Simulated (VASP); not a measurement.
# CsI (Fm-3m) in VASP: notebook

One crystal, CsI, is run at these levels: LDA; tasks: single point, relaxation of cell and atoms.

All numbers are computed with VASP 6.6.1; they aren't measurements. Logs are shortened: lines on timing, memory, paths and dates and some standing lists are left out, and cuts for length are marked.

## (1) The crystal as given

Symmetry: Fm-3m, No. 225, cubic system. The conventional cell has a = 7.459 Å, b = 7.459 Å, c = 7.459 Å, α = 90.00°, β = 90.00°, γ = 90.00°. Around Cs (site symmetry m-3m) lie 6 I at 3.73 Å. Around I (site symmetry m-3m) lie 6 Cs at 3.73 Å.

The cell comes from a database or a generator and needn't be the stable form of this composition.

## (2) Single point, LDA

INCAR

```
PREC = Accurate ; ENCUT = 520
EDIFF = 1E-6 ; ISMEAR = 0
SIGMA = 0.02 ; LREAL = False
LASPH = True ; NELM = 80
ALGO = Normal ; ISIF = 2
LWAVE = False ; LCHARG = False
GGA = CA ; NBANDS = 15
```

KPOINTS

```
regular mesh
0
Gamma
  6 6 6
```

POSCAR

```
CsI
1.0
    0.0000000000      3.7295471183      3.7295471183
    3.7295471183      0.0000000000      3.7295471183
    3.7295471183      3.7295471183      0.0000000000
Cs I
1 1
Direct
    0.0000000000      0.0000000000      0.0000000000
    0.5000000000      0.5000000000      0.5000000000
```

Potentials or basis: VASP PAW LDA potentials, release 64 (Cs_sv, I).

Started as:

```bash
cat potpaw_LDA.64/Cs_sv/POTCAR potpaw_LDA.64/I/POTCAR > POTCAR
mpirun -np 1 vasp_std > vasp.out
```

OUTCAR:

```text
PREC = Accurate
   ENCUT = 520
   EDIFF = 1E-6
   ISMEAR = 0
   LREAL = False
   LASPH = True
   NELM = 80
   ISIF = 2
   GGA = CA

 ion  position               nearest neighbor table
   1  0.000  0.000  0.000-
   2  0.500  0.500  0.500-

  LATTYP: Found a face centered cubic cell.
 ALAT       =     7.4590942366

  Lattice vectors:

 A1 = (   0.0000000000,   3.7295471183,   3.7295471183)
 A2 = (   3.7295471183,   0.0000000000,   3.7295471183)
 A3 = (   3.7295471183,   3.7295471183,   0.0000000000)

Analysis of symmetry for initial positions (statically):
=====================================================================
 Subroutine PRICEL returns:
 Original cell was already a primitive cell.

 Routine SETGRP: Setting up the symmetry group for a
 face centered cubic supercell.

 Subroutine GETGRP returns: Found 48 space group operations
 (whereof 48 operations were pure point group operations)
 out of a pool of 48 trial point group operations.

The static configuration has the point symmetry O_h .

Analysis of symmetry for dynamics (positions and initial velocities):
=====================================================================
 Subroutine PRICEL returns:
 Original cell was already a primitive cell.

 Routine SETGRP: Setting up the symmetry group for a
 face centered cubic supercell.

 Subroutine GETGRP returns: Found 48 space group operations
 (whereof 48 operations were pure point group operations)
 out of a pool of 48 trial point group operations.

The dynamic configuration has the point symmetry O_h .

 Subroutine INISYM returns: Found 48 space group operations
 (whereof 48 operations are pure point group operations),
 and found     1 'primitive' translations

----------------------------------------------------------------------------------------

                                     Primitive cell

  volume of cell :     103.7524

  direct lattice vectors                    reciprocal lattice vectors
     0.000000000  3.729547118  3.729547118    -0.134064535  0.134064535  0.134064535
     3.729547118  0.000000000  3.729547118     0.134064535 -0.134064535  0.134064535
     3.729547118  3.729547118  0.000000000     0.134064535  0.134064535 -0.134064535

  length of vectors
     5.274376116  5.274376116  5.274376116     0.232206586  0.232206586  0.232206586

  position of ions in fractional coordinates (direct lattice)
     0.000000000  0.000000000  0.000000000
     0.500000000  0.500000000  0.500000000

[... 76 lines left out ...]
   TEBEG  =    0.0;   TEEND  =   0.0 temperature during run
   PSTRESS=    0.0 pullay stress
   NELECT =      16.0000    total number of electrons
   NUPDOWN=      -1.0000    fix difference up-down
   EMIN   =  10.00;   EMAX   =-10.00  energy-range for DOS
   EFERMI =   0.00;   METHOD = LEGACY
   ISMEAR =     0;   SIGMA  =   0.02  broadening in eV -4-tet -1-fermi 0-gaus
   EFERMI_NEDOS =   21; number of points for ismear=-14 and -15
   IALGO  =     38    algorithm
   IMIX   =      4    mixing-type and parameters
     AMIX     =   0.40;   BMIX     =  1.00
     AMIX_MAG =   1.60;   BMIX_MAG =  1.00
  volume/ion in A,a.u.               =      51.88       350.08
  Fermi-wavevector in a.u.,A,eV,Ry     =   0.877907  1.659005 10.486302  0.770721
  Thomas-Fermi vector in A             =   1.997921
   LORBIT       =      0    0 simple, 1 ext, 2 COOP (PROOUT), +10 PAW based schemes
   GGA     = CA    functional components
   LHFCALC =     F    Hartree Fock is set to
   AEXX    =    0.0000 exact exchange contribution
   IVDW    =     0    specifies the selected vdW correction
   LEPSILON=     F    determine dielectric tensor
   LRPA    =     F    only Hartree local field effects (RPA)
 non-spin polarized calculation
 Gauss-broadening in eV      SIGMA  =   0.02
  energy-cutoff  :      520.00
  volume of cell :      103.75
 maximum number of plane-waves:      2812
   NGX = 19   NGY = 19   NGZ = 19

 number of electron      15.9999998 magnetization

 Free energy of the ion-electron system (eV)
  ---------------------------------------------------
  ext. energy  EPLUGINS =         0.00000000
  ---------------------------------------------------
  free energy    TOTEN  =        -6.11460438 eV

  energy without entropy =       -6.11460438  energy(sigma->0) =       -6.11460438

 E-fermi :  -0.0808     XC(G=0):  -7.6227

 val. band max:       -0.2521080108   @ k =   0.0000   0.0000   0.0000
 cond. band min:       3.5796709120   @ k =   0.0000   0.0000   0.0000
 fundamental gap:      3.8317789229
 Fermi energy:        -0.0808320355

 k-point     1 :       0.0000    0.0000    0.0000
  band No.  band energies     occupation
      1     -19.9283      2.00000
      2     -10.6367      2.00000
      3      -6.7472      2.00000
      4      -6.7472      2.00000
      5      -6.7472      2.00000
      6      -0.2521      2.00000
      7      -0.2521      2.00000
      8      -0.2521      2.00000
      9       3.5797      0.00000
     10       5.1769      0.00000
     11       5.1769      0.00000
     12       5.1769      0.00000
     13       5.8820      0.00000
     14       5.8820      0.00000
[... 257 lines left out ...]
      2     -10.6264      2.00000
      3      -7.0005      2.00000
      4      -6.9110      2.00000
      5      -6.7479      2.00000
      6      -0.7261      2.00000
      7      -0.5161      2.00000
      8      -0.4216      2.00000
      9       4.4751      0.00000
     10       6.1879      0.00000
     11       6.3558      0.00000
     12       7.0217      0.00000
     13       7.8356      0.00000
     14       8.4027      0.00000
     15       9.2509      0.00000

------------------------ aborting loop because EDIFF is reached ----------------------------------------

  FORCE on cell =-STRESS in cart. coord.  units (eV):
  Direction    XX          YY          ZZ          XY          YZ          ZX
  --------------------------------------------------------------------------------------
  -------------------------------------------------------------------------------------
  Total        0.0274541      0.0274541      0.0274541     -0.0000000      0.0000000      0.0000000
  in kB        0.4239540      0.4239540      0.4239540     -0.0000000      0.0000000      0.0000000
  external PRESSURE =       0.4239540 kB  Pullay stress =       0.0000000 kB

 VOLUME and BASIS-vectors are now :
 -----------------------------------------------------------------------------
  energy-cutoff  :      520.00
  volume of cell :      103.75
      direct lattice vectors                 reciprocal lattice vectors
     0.000000000  3.729547118  3.729547118    -0.134064535  0.134064535  0.134064535
     3.729547118  0.000000000  3.729547118     0.134064535 -0.134064535  0.134064535
     3.729547118  3.729547118  0.000000000     0.134064535  0.134064535 -0.134064535

 POSITION                                       TOTAL-FORCE (eV/Angst)
 -----------------------------------------------------------------------------------
      0.00000      0.00000      0.00000         0.000000      0.000000      0.000000
      3.72955      3.72955      3.72955         0.000000     -0.000000     -0.000000
 -----------------------------------------------------------------------------------
    total drift:                                0.000000     -0.000000     -0.000000

  FREE ENERGIE OF THE ION-ELECTRON SYSTEM (eV)
  ---------------------------------------------------
  free  energy   TOTEN  =        -6.1146043806 eV

  energy  without entropy=       -6.1146043806  energy(sigma->0) =       -6.11460438
```

OSZICAR:

```text
N       E                     dE             d eps       ncg     rms          rms(c)
DAV:   1     0.856089306988E+02    0.85609E+02   -0.59645E+03   480   0.869E+02
DAV:   2     0.129665034893E+01   -0.84312E+02   -0.77623E+02   683   0.137E+02
DAV:   3    -0.614635626872E+01   -0.74430E+01   -0.74154E+01   627   0.459E+01
DAV:   4    -0.625184125456E+01   -0.10548E+00   -0.10547E+00   589   0.669E+00
DAV:   5    -0.625311087529E+01   -0.12696E-02   -0.12696E-02   634   0.742E-01    0.163E+00
DAV:   6    -0.613402384319E+01    0.11909E+00   -0.11997E-01   557   0.150E+00    0.119E+00
DAV:   7    -0.611286302779E+01    0.21161E-01   -0.78036E-02   592   0.120E+00    0.540E-01
DAV:   8    -0.611438100661E+01   -0.15180E-02   -0.59595E-03   501   0.394E-01    0.993E-02
DAV:   9    -0.611456544393E+01   -0.18444E-03   -0.37563E-04   627   0.112E-01    0.662E-02
DAV:  10    -0.611460608282E+01   -0.40639E-04   -0.91211E-05   487   0.387E-02    0.190E-02
DAV:  11    -0.611460469203E+01    0.13908E-05   -0.36901E-05   564   0.287E-02    0.411E-03
DAV:  12    -0.611460438060E+01    0.31144E-06   -0.30595E-06   585   0.965E-03
   1 F= -.61146044E+01 E0= -.61146044E+01  d E =-.221060E-35
```

stdout:

```text
POSCAR found type information on POSCAR CsI
 POSCAR found :  2 types and       2 ions
 scaLAPACK will be used
 LDA part: xc-table for (Slater(with rela. corr.)+CA(PZ))
 , standard interpolation
 POSCAR, INCAR and KPOINTS ok, starting setup
 FFT: planning ... GRIDC
 FFT: planning ... GRID_SOFT
 FFT: planning ... GRID
 WAVECAR not read
 entering main loop
```

It took 9.8 s on 1 thread of Intel Xeon 6975P-C (Granite Rapids), shared host; peak memory 0.2 GiB.

What came out:

- Free energy: -6.1146 eV
- Pressure: 0.0 GPa
- Band gap on the k mesh: 3.83 eV, direct

Caveat: spin-orbit coupling is left out, which moves the levels of the heavy elements.

## (3) Relaxation of cell and atoms, LDA

This run uses another cell than the first one, of 59.55 Å³/atom, 1.148 times its volume.

INCAR

```
SYSTEM = CsI
ALGO = Fast
EDIFF = 1E-7
EDIFFG = -0.005
ENCUT = 600
GGA = CA
IBRION = 2
ISIF = 3
ISMEAR = 0
LASPH = .TRUE.
LCHARG = .FALSE.
LREAL = .FALSE.
LWAVE = .FALSE.
NELM = 60
NSW = 100
PREC = Accurate
SIGMA = 0.02
```

KPOINTS

```
k-points
0
G
  6 6 6
  0 0 0
```

POSCAR

```
CsI
1.0
    0.0000000000      3.9050812520      3.9050812520
    3.9050812520      0.0000000000      3.9050812520
    3.9050812520      3.9050812520      0.0000000000
Cs I
1 1
Direct
    0.0000000000      0.0000000000      0.0000000000
    0.5000000000      0.5000000000      0.5000000000
```

Potentials or basis: VASP PAW LDA potentials, release 64 (Cs_sv, I).

Started as:

```bash
cat potpaw_LDA.64/Cs_sv/POTCAR potpaw_LDA.64/I/POTCAR > POTCAR
mpirun -np 1 vasp_std > vasp.out
```

Run time: 74 s. Hardware: 1 thread of Intel Xeon 6975P-C (Granite Rapids), shared host; peak memory 0.26 GiB.

Results (log left out):

```yaml
Free_energy: -6.1149 eV
Relaxed_volume: 52.12 Å³/atom
Relaxed_cell: a = 5.283 Å, b = 5.283 Å, c = 5.283 Å, α = 60.00°, β = 60.00°, γ = 60.00°
Space_group_after_relaxing_to_0.05_Å: Fm-3m (No. 225)
Energy_gained_by_relaxing: 33.6 meV/atom
Ionic_steps: 5
Pressure_after_relaxing: 0.0 GPa
Band_gap_on_the_k_mesh: 3.82 eV, direct
```

The path:
| step | energy change (eV) | largest force (eV/Å) | pressure (GPa) | volume (Å³) |
| --- | --- | --- | --- | --- |
| 1 | 0.0000 | 0.0000 | -1.25 | 119.10 |
| 2 | -0.0495 | 0.0000 | -0.73 | 111.29 |
| 3 | -0.0667 | 0.0000 | -0.15 | 105.38 |
| 4 | -0.0673 | 0.0000 | 0.02 | 103.95 |
| 5 | -0.0673 | 0.0000 | -0.01 | 104.24 |

Final structure:
```
Cs I
1.0
     0.00000    3.73541    3.73541
     3.73541    0.00000    3.73541
     3.73541    3.73541    0.00000
Cs I
1 1
Direct
  0.00000 0.00000 0.00000
  0.50000 0.50000 0.50000
```

Levels at points of the mesh, in eV from the valence-band top:
| k point | band 5 | band 6 | band 7 | band 8 | band 9 | band 10 | band 11 | band 12 |
| --- | --- | --- | --- | --- | --- | --- | --- | --- |
| (0.00, 0.00, 0.00) | -6.50 | 0.00 | 0.00 | 0.00 | 3.82 | 5.43 | 5.43 | 5.43 |
| (0.50, 0.00, 0.00) | -6.42 | -1.05 | -0.49 | -0.49 | 5.81 | 6.39 | 7.45 | 7.45 |
| (0.50, 0.50, 0.00) | -6.62 | -0.29 | -0.09 | -0.09 | 4.04 | 6.01 | 7.05 | 7.63 |

Caveat: spin-orbit coupling is left out, which moves the levels of the heavy elements. Expect the measured gap to be larger: semilocal functionals such as LDA lack the derivative discontinuity.

## (4) Single point, LDA

INCAR

```
SYSTEM = CsI
PREC = Accurate
ENCUT = 520
EDIFF = 1E-7
ISMEAR = 0
SIGMA = 0.02
LREAL = .False.
LASPH = .True.
NELM = 100
ALGO = Fast
ISIF = 2
LWAVE = .False.
LCHARG = .False.
GGA = CA
NBANDS = 15
```

KPOINTS

```
Automatic mesh
0
Gamma
  6 6 6
  0 0 0
```

POSCAR

```
CsI
1.0
    0.0000000000      3.7295471183      3.7295471183
    3.7295471183      0.0000000000      3.7295471183
    3.7295471183      3.7295471183      0.0000000000
Cs I
1 1
Direct
    0.0000000000      0.0000000000      0.0000000000
    0.5000000000      0.5000000000      0.5000000000
```

Started as:

```bash
cat potpaw_LDA.64/Cs_sv/POTCAR potpaw_LDA.64/I/POTCAR > POTCAR
mpirun -np 1 vasp_std > vasp.out
```

Wall time 14 s (1 thread of Intel Xeon 6975P-C (Granite Rapids), shared host); peak memory 0.2 GiB.

It converged, with:

| Property | Result |
| --- | --- |
| Free energy | -6.1146 eV |
| Pressure | 0.0 GPa |
| Band gap on the k mesh | 3.83 eV, direct |

Levels at points of the mesh, in eV from the valence-band top:
```csv
k point,band 5,band 6,band 7,band 8,band 9,band 10,band 11,band 12
"(0.00, 0.00, 0.00)",-6.49,0.00,0.00,0.00,3.83,5.43,5.43,5.43
"(0.50, 0.00, 0.00)",-6.41,-1.06,-0.49,-0.49,5.82,6.40,7.46,7.46
"(0.50, 0.50, 0.00)",-6.61,-0.28,-0.08,-0.08,4.03,6.02,7.06,7.65
```

Caveat: spin-orbit coupling is left out, which moves the levels of the heavy elements. A k mesh can miss the band edges.

## (5) Relaxation of cell and atoms, LDA

INCAR

```
SYSTEM = CsI
  PREC = Accurate
  ENCUT = 600
  EDIFF = 1E-6
  ISMEAR = 0
  SIGMA = 0.02
  LREAL = .FALSE.
  LASPH = .TRUE.
  NELM = 100
  ALGO = Fast
  ISIF = 3
  LWAVE = .FALSE.
  LCHARG = .FALSE.
  IBRION = 2
  NSW = 100
  EDIFFG = -0.005
```

KPOINTS

```
Automatic mesh
0
G
  6 6 6
  0 0 0
```

POSCAR is that of step 4.

Started as:

```bash
cat potpaw_LDA.64/Cs_sv/POTCAR potpaw_LDA.64/I/POTCAR > POTCAR
mpirun -np 1 vasp_std > vasp.out
```

Run time: 25 s. Hardware: 1 thread of Intel Xeon 6975P-C (Granite Rapids), shared host; peak memory 0.22 GiB.

The run converged. Its results:

```
Free energy                            : -6.1147 eV
Relaxed volume                         : 52.09 Å³/atom
Relaxed cell                           : a = 5.281 Å, b = 5.281 Å, c = 5.281 Å, α = 60.00°, β = 60.00°, γ = 60.00°
Space group after relaxing (to 0.05 Å) : Fm-3m (No. 225)
Energy gained by relaxing              : 0.0 meV/atom
Ionic steps                            : 3
Pressure after relaxing                : 0.0 GPa
Band gap on the k mesh                 : 3.82 eV, direct
```

Final structure:
```
CELL_PARAMETERS angstrom
0.00000 3.73457 3.73457
3.73457 0.00000 3.73457
3.73457 3.73457 0.00000
ATOMIC_POSITIONS crystal
Cs 0.00000 0.00000 0.00000
I 0.50000 0.50000 0.50000
```

Levels at points of the mesh, in eV from the valence-band top:
```csv
k point,band 4,band 5,band 6,band 7,band 8,band 9,band 10,band 11,band 12
"(0.00, 0.00, 0.00)",-6.50,-6.50,0.00,0.00,0.00,3.82,5.43,5.43,5.43
"(0.50, 0.00, 0.00)",-6.50,-6.42,-1.05,-0.49,-0.49,5.81,6.39,7.45,7.45
"(0.50, 0.50, 0.00)",-6.62,-6.62,-0.29,-0.09,-0.09,4.04,6.01,7.06,7.64
```

Caveat: spin-orbit coupling is left out, which moves the levels of the heavy elements. A k mesh can miss the band edges.

## (6) Single point, LDA

This run uses another cell than the first one, of 59.55 Å³/atom, 1.148 times its volume.

INCAR

```
  PREC = Accurate
  ENCUT = 520
  EDIFF = 1E-7
  ISMEAR = 0
  SIGMA = 0.1
  LREAL = False
  LASPH = True
  NELM = 100
  ALGO = Fast
  ISIF = 2
  LWAVE = False
  LCHARG = False
  GGA = CA
  NBANDS = 15
```

KPOINTS

```
regular mesh
0
Gamma
  4 4 4
```

POSCAR

```
CsI
1.0
    0.0000000000      3.9050812520      3.9050812520
    3.9050812520      0.0000000000      3.9050812520
    3.9050812520      3.9050812520      0.0000000000
Cs I
1 1
Direct
    0.0000000000      0.0000000000      0.0000000000
    0.5000000000      0.5000000000      0.5000000000
```

Potentials or basis: VASP PAW LDA potentials, release 64 (Cs_sv, I).

Started as:

```bash
cat potpaw_LDA.64/Cs_sv/POTCAR potpaw_LDA.64/I/POTCAR > POTCAR
mpirun -np 1 vasp_std > vasp.out
```

It took 10 s on 1 thread of Intel Xeon 6975P-C (Granite Rapids), shared host; peak memory 0.2 GiB.

Results (log left out):

- Free energy: -6.0474 eV
- Pressure: -1.2 GPa
- Band gap on the k mesh: 3.54 eV, direct

Levels at points of the mesh, in eV from the valence-band top:
| k point | band 6 | band 7 | band 8 | band 9 | band 10 | band 11 |
| --- | --- | --- | --- | --- | --- | --- |
| (0.00, 0.00, 0.00) | 0.00 | 0.00 | 0.00 | 3.54 | 5.47 | 5.47 |
| (0.50, 0.00, 0.00) | -0.83 | -0.34 | -0.34 | 5.57 | 6.09 | 7.17 |
| (0.50, 0.50, 0.00) | -0.31 | -0.10 | -0.10 | 4.23 | 5.59 | 6.87 |

Caveat: spin-orbit coupling is left out, which moves the levels of the heavy elements. Expect the measured gap to be larger: semilocal functionals such as LDA lack the derivative discontinuity.

## (7) The runs side by side

```csv
task,cell,k mesh,cutoff (eV),smearing,gap on the mesh (eV),pressure (GPa)
single point,"Fm-3m, 51.88 Å³/atom",6 × 6 × 6,520,gaussian 0.02 eV,3.83,0.0
relaxation of cell and atoms,relaxed,6 × 6 × 6,600,gaussian 0.02 eV,3.82,0.0
single point,"Fm-3m, 59.55 Å³/atom",4 × 4 × 4,520,gaussian 0.1 eV,3.54,-1.2
```

Alike in all rows: level LDA; potentials or basis VASP PAW LDA potentials, release 64 (Cs_sv, I); no spin polarisation.

Caveats: spin-orbit coupling is left out, which moves the levels of the heavy elements.

Total energies depend on the potentials used, so only differences within one code and one set of settings carry meaning.
